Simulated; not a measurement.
**Y4C5: Electrostatic potentials at the C nuclei**

Cell: a computed structure from the Materials Project (it need not be an observed phase), taken as it stands.

```
Y C
1.0
     6.59127    0.00000    0.00000
     0.00000   11.96342    0.00000
     0.00000    0.00000    3.66828
Y C
8 10
Direct
  0.25630 0.54269 0.00000
  0.74370 0.45731 0.00000
  0.75630 0.95731 0.00000
  0.24370 0.04269 0.00000
  0.10760 0.80447 0.50000
  0.89240 0.19553 0.50000
  0.60760 0.69553 0.50000
  0.39240 0.30447 0.50000
  0.50000 0.50000 0.50000
  0.00000 0.00000 0.50000
  0.36189 0.73541 0.00000
  0.63811 0.26459 0.00000
  0.86189 0.76459 0.00000
  0.13811 0.23541 0.00000
  0.40112 0.84417 0.00000
  0.59888 0.15583 0.00000
  0.09888 0.34417 0.00000
  0.90112 0.65583 0.00000
```

Sites (sets of like atoms) are named by element and the number of their first atom in this list.

The numbers come from a DFT calculation (PBE, plane waves and PAW, scalar-relativistic, 420 eV cutoff, Γ-centred 5×3×8 k-points, Fermi–Dirac smearing 0.05 eV).

The potential at a nucleus is that of all electrons and the other nuclei. A higher potential binds the core electrons more strongly, so differences between sites of one element are the initial-state part of core-level shifts.

Question: Rank the C sites by the potential at the nucleus, lowest first, and give each against the lowest.
A. atom 9: 6 Y at 2.44–2.49 Å
B. atom 15: 1 C at 1.33 Å; also 6 Y at 2.59–2.89 Å
C. atom 11: 1 C at 1.33 Å; also 5 Y at 2.41–2.62 Å

Answer: A (0.00 V), C (0.66 V), B (1.20 V).

The run behind this (18 atoms in its input) needed 84 s on one thread of Arm Neoverse V1. Command: `dft run input.yaml --threads 1 --pin off --max-ram 2560MiB --backend cpu --events-out ev --progress --plain --runs-dir out`. The host was shared, and the program was a development build.
